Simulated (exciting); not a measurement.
# SnAs (Fm-3m) in exciting: equation of state

Aim: energy against volume of SnAs in PBEsol, for its equilibrium volume and stiffness.

Everything below comes from runs of exciting sodium. Logs are shortened: lines on timing, memory, paths and dates and some standing lists are left out, and cuts for length are marked.

## Step 1: Starting point

Symmetry: Fm-3m, No. 225, cubic system. The conventional cell has a = 5.681 Å, b = 5.681 Å, c = 5.681 Å, α = 90.00°, β = 90.00°, γ = 90.00°. Sn (site symmetry m-3m) has 6 As at 2.84 Å as nearest neighbours. Around As (site symmetry m-3m) lie 6 Sn at 2.84 Å.

## Step 2: Equation of state, PBEsol, 21.54 Å³/atom (volume scaled by 0.94)

input.xml reads:

```xml
<input>
  <title>SnAs</title>
  <structure speciespath="./" tshift="false">
    <crystal scale="1">
      <basevect>0.000000000000 5.258190043845 5.258190043845</basevect>
      <basevect>5.258190043845 0.000000000000 5.258190043845</basevect>
      <basevect>5.258190043845 5.258190043845 0.000000000000</basevect>
    </crystal>
    <species speciesfile="Sn.xml" rmt="2.3">
      <atom coord="0.000000000000 0.000000000000 0.000000000000"/>
    </species>
    <species speciesfile="As.xml" rmt="2">
      <atom coord="0.500000000000 0.500000000000 0.500000000000"/>
    </species>
  </structure>
  <groundstate do="fromscratch" ngridk="8 8 8" rgkmax="9" gmaxvr="14" lmaxapw="10" lmaxmat="10" lmaxvr="8" xctype="GGA_PBE_SOL" stype="Fermi Dirac" swidth="0.00183747" nempty="10" ValenceRelativity="iora*" epsengy="1e-05" epspot="1e-05" maxscl="60" outputlevel="normal"/>
</input>
```

Potentials or basis: all-electron LAPW+lo, shipped species files, valence relativity iora*.

Run with:

```console
> OMP_NUM_THREADS=1 exciting_smp
```

INFO.OUT:

```text
================================================================================
EXCITING SODIUM started
[... 10 lines left out ...]

 Lattice vectors (cartesian) :
      0.0000000000      5.2581900438      5.2581900438
      5.2581900438      0.0000000000      5.2581900438
      5.2581900438      5.2581900438      0.0000000000

 Reciprocal lattice vectors (cartesian) :
     -0.5974665479      0.5974665479      0.5974665479
      0.5974665479     -0.5974665479      0.5974665479
      0.5974665479      0.5974665479     -0.5974665479

 Unit cell volume                           :     290.7627925194
 Brillouin zone volume                      :       0.8531016341

 Species :    1 (Sn)
     parameters loaded from                 :    Sn.xml
     name                                   :    tin
     nuclear charge                         :     -50.00000000
     electronic charge                      :      50.00000000
     atomic mass                            :  216395.09200000
     muffin-tin radius                      :       2.30000000
     # of radial points in muffin-tin       :     400

     atomic positions (lattice) :
       1 :   0.00000000  0.00000000  0.00000000

 Species :    2 (As)
     parameters loaded from                 :    As.xml
     name                                   :    arsenic
     nuclear charge                         :     -33.00000000
     electronic charge                      :      33.00000000
     atomic mass                            :  136573.72190000
     muffin-tin radius                      :       2.00000000
     # of radial points in muffin-tin       :     350

     atomic positions (lattice) :
       1 :   0.50000000  0.50000000  0.50000000

 Total number of atoms per unit cell        :       2

 Spin treatment                             :    spin-unpolarised

 Number of Bravais lattice symmetries       :      48
 Number of crystal symmetries               :      48

 k-point grid                               :       8    8    8
 Total number of k-points                   :      29
 k-point set is reduced with crystal symmetries

 R^MT_min * |G+k|_max (rgkmax)              :       9.00000000
 Species with R^MT_min                      :       2 (As)
 Maximum |G+k| for APW functions            :       4.50000000
 Maximum |G| for potential and density      :      14.00000000

 G-vector grid sizes                        :      36    36    36
 Total number of G-vectors                  :   13539

 Maximum angular momentum used for
     APW functions                          :      10
     computing H and O matrix elements      :      10
     potential and density                  :       8
     inner part of muffin-tin               :       2

 Total nuclear charge                       :     -83.00000000
 Total electronic charge                    :      83.00000000
 Total core charge                          :      48.00000000
 Total valence charge                       :      35.00000000

 Number of empty states                     :      10
 Total number of valence states             :      28

 Maximum Hamiltonian size                   :     490
 Maximum number of plane-waves              :     459
 Total number of local-orbitals             :      31

 Exchange-correlation type                  :      22
     PBEsol, Phys. Rev. Lett. 100, 136406 (2008)
     Generalised gradient approximation (GGA)

 Smearing scheme                            :    Fermi-Dirac
 Smearing width                             :       0.00183747

 Using multisecant Broyden potential mixing
[... 6 lines left out ...]
* Groundstate module started                                                   *
********************************************************************************
 Output level for this task is set to normal

++++++++++++++++++++++++++++++++++++++++++++++++++++++++++++++++++++++++++++++++
[... 5 lines left out ...]
+ SCF iteration number :    1                                                  +
++++++++++++++++++++++++++++++++++++++++++++++++++++++++++++++++++++++++++++++++
 Total energy                               :     -8433.10757259
 _______________________________________________________________
 Fermi energy                               :         0.30371245
 Kinetic energy                             :      8813.65087205
 Coulomb energy                             :    -17001.89471995
 Exchange energy                            :      -239.95047952
 Correlation energy                         :        -4.91324517

 DOS at Fermi energy (states/Ha/cell)       :        32.55229081

 Electron charges :
     core                                   :        48.00000000
     core leakage                           :         0.00204872
     valence                                :        35.00000000
     interstitial                           :         5.25039522
     charge in muffin-tin spheres :
                  atom     1    Sn          :        47.30240483
                  atom     2    As          :        30.44719995
     total charge in muffin-tins            :        77.74960478
     total charge                           :        83.00000000

++++++++++++++++++++++++++++++++++++++++++++++++++++++++++++++++++++++++++++++++
+ SCF iteration number :    2                                                  +
++++++++++++++++++++++++++++++++++++++++++++++++++++++++++++++++++++++++++++++++
 Total energy                               :     -8434.59874761
 _______________________________________________________________
 Fermi energy                               :         0.30266401
 Kinetic energy                             :      8812.73759811
 Coulomb energy                             :    -17002.45053553
 Exchange energy                            :      -239.97177239
 Correlation energy                         :        -4.91403779

 DOS at Fermi energy (states/Ha/cell)       :        30.46755078

 Electron charges :
     core                                   :        48.00000000
     core leakage                           :         0.00204714
     valence                                :        35.00000000
     interstitial                           :         5.25612761
     charge in muffin-tin spheres :
                  atom     1    Sn          :        47.35256252
                  atom     2    As          :        30.39130987
     total charge in muffin-tins            :        77.74387239
     total charge                           :        83.00000000
[... 281 lines left out ...]
 RMS change in effective potential (target) :  0.544740E-07  ( 0.100000E-04)
 Absolute change in total energy   (target) :  0.807349E-06  ( 0.100000E-04)
 Charge distance                   (target) :  0.493064E-08  ( 0.100000E-04)

++++++++++++++++++++++++++++++++++++++++++++++++++++++++++++++++++++++++++++++++
+ SCF iteration number :   13                                                  +
++++++++++++++++++++++++++++++++++++++++++++++++++++++++++++++++++++++++++++++++
 Total energy                               :     -8435.86661213
 _______________________________________________________________
 Fermi energy                               :         0.30157190
 Kinetic energy                             :      8811.88650921
 Coulomb energy                             :    -17002.84199608
 Exchange energy                            :      -239.99639384
 Correlation energy                         :        -4.91473142

 DOS at Fermi energy (states/Ha/cell)       :        30.68965398

 Electron charges :
     core                                   :        48.00000000
     core leakage                           :         0.00203193
     valence                                :        35.00000000
     interstitial                           :         5.25590051
     charge in muffin-tin spheres :
                  atom     1    Sn          :        47.39430511
                  atom     2    As          :        30.34979438
     total charge in muffin-tins            :        77.74409949
     total charge                           :        83.00000000

 RMS change in effective potential (target) :  0.811350E-08  ( 0.100000E-04)
 Absolute change in total energy   (target) :  0.855316E-05  ( 0.100000E-04)
 Charge distance                   (target) :  0.421282E-08  ( 0.100000E-04)

++++++++++++++++++++++++++++++++++++++++++++++++++++++++++++++++++++++++++++++++
| Convergency criteria checked for the last 2 iterations                       +
| Convergence targets achieved. Performing final SCF iteration                 +
++++++++++++++++++++++++++++++++++++++++++++++++++++++++++++++++++++++++++++++++
 Total energy                               :     -8435.86661172
 _______________________________________________________________
 Fermi energy                               :         0.30157190
 Kinetic energy                             :      8811.88650944
 Coulomb energy                             :    -17002.84199590
 Exchange energy                            :      -239.99639383
 Correlation energy                         :        -4.91473142

 DOS at Fermi energy (states/Ha/cell)       :        30.68965860

 Electron charges :
     core                                   :        48.00000000
     core leakage                           :         0.00203193
     valence                                :        35.00000000
     interstitial                           :         5.25590052
     charge in muffin-tin spheres :
                  atom     1    Sn          :        47.39430511
                  atom     2    As          :        30.34979437
     total charge in muffin-tins            :        77.74409948
     total charge                           :        83.00000000

++++++++++++++++++++++++++++++++++++++++++++++++++++++++++++++++++++++++++++++++
[... 7 lines left out ...]

--------------------------------------------------------------------------------
- CAUTION! Warnings have been written in file WARNING.OUT !                    -
--------------------------------------------------------------------------------
================================================================================
| EXCITING SODIUM stopped                                                      =
================================================================================
```

It took 65 s on 1 thread of Intel Xeon 6975P-C (Granite Rapids), shared host; peak memory 0.14 GiB.

What came out:

| Item | Value |
| --- | --- |
| Free energy | -229551.6334 eV |
| Band gap on the k mesh | none (metal or under the smearing width) |
| All electrons inside the program's atomic spheres | Sn 47.39; As 30.35 (radii Sn 2.3, As 2.0 bohr) |

Caveat: the log's total energy holds no entropy term; the free energy is that total less TS from the occupations.

## Step 3: Equation of state, PBEsol, 22.00 Å³/atom (volume scaled by 0.96)

Edit input.xml of step 2 so:

```diff
@@ -4,5 +4,5 @@
     <crystal scale="1">
-      <basevect>0.000000000000 5.258190043845 5.258190043845</basevect>
-      <basevect>5.258190043845 0.000000000000 5.258190043845</basevect>
-      <basevect>5.258190043845 5.258190043845 0.000000000000</basevect>
+      <basevect>0.000000000000 5.295220771353 5.295220771353</basevect>
+      <basevect>5.295220771353 0.000000000000 5.295220771353</basevect>
+      <basevect>5.295220771353 5.295220771353 0.000000000000</basevect>
     </crystal>
```

Potentials or basis: all-electron LAPW+lo, shipped species files, valence relativity iora*.

Run with:

```console
> OMP_NUM_THREADS=1 exciting_smp
```

It took 66 s on 1 thread of Intel Xeon 6975P-C (Granite Rapids), shared host; peak memory 0.14 GiB.

It converged, with:

```yaml
Free_energy: -229551.6669 eV
Band_gap_on_the_k_mesh: none (metal or under the smearing width)
All_electrons_inside_the_program's_atomic_spheres: Sn 47.38; As 30.34 (radii Sn 2.3, As 2.0 bohr)
```

Caveat: the log's total energy holds no entropy term; the free energy is that total less TS from the occupations.

## Step 4: Equation of state, PBEsol, 22.46 Å³/atom (volume scaled by 0.98)

Edit input.xml of step 3 so:

```diff
@@ -4,5 +4,5 @@
     <crystal scale="1">
-      <basevect>0.000000000000 5.295220771353 5.295220771353</basevect>
-      <basevect>5.295220771353 0.000000000000 5.295220771353</basevect>
-      <basevect>5.295220771353 5.295220771353 0.000000000000</basevect>
+      <basevect>0.000000000000 5.331740689259 5.331740689259</basevect>
+      <basevect>5.331740689259 0.000000000000 5.331740689259</basevect>
+      <basevect>5.331740689259 5.331740689259 0.000000000000</basevect>
     </crystal>
```

Run with:

```console
> OMP_NUM_THREADS=1 exciting_smp
```

Wall time 79 s (1 thread of Intel Xeon 6975P-C (Granite Rapids), shared host); peak memory 0.14 GiB.

The run converged. Its results:

```
Free energy                                       : -229551.6875 eV
Band gap on the k mesh                            : none (metal or under the smearing width)
All electrons inside the program's atomic spheres : Sn 47.37; As 30.33 (radii Sn 2.3, As 2.0 bohr)
```

Caveat: the log's total energy holds no entropy term; the free energy is that total less TS from the occupations.

## Step 5: Equation of state, PBEsol, 22.92 Å³/atom

Edit input.xml of step 4 so:

```diff
@@ -4,5 +4,5 @@
     <crystal scale="1">
-      <basevect>0.000000000000 5.331740689259 5.331740689259</basevect>
-      <basevect>5.331740689259 0.000000000000 5.331740689259</basevect>
-      <basevect>5.331740689259 5.331740689259 0.000000000000</basevect>
+      <basevect>0.000000000000 5.367767057000 5.367767057000</basevect>
+      <basevect>5.367767057000 0.000000000000 5.367767057000</basevect>
+      <basevect>5.367767057000 5.367767057000 0.000000000000</basevect>
     </crystal>
```

Run with:

```console
> OMP_NUM_THREADS=1 exciting_smp
```

Wall time 80 s (1 thread of Intel Xeon 6975P-C (Granite Rapids), shared host); peak memory 0.15 GiB.

Results (log left out):

```yaml
Free_energy: -229551.7002 eV
Band_gap_on_the_k_mesh: none (metal or under the smearing width)
All_electrons_inside_the_program's_atomic_spheres: Sn 47.36; As 30.32 (radii Sn 2.3, As 2.0 bohr)
```

Caveat: the log's total energy holds no entropy term; the free energy is that total less TS from the occupations.

(Part 1 of 2 ends here.)
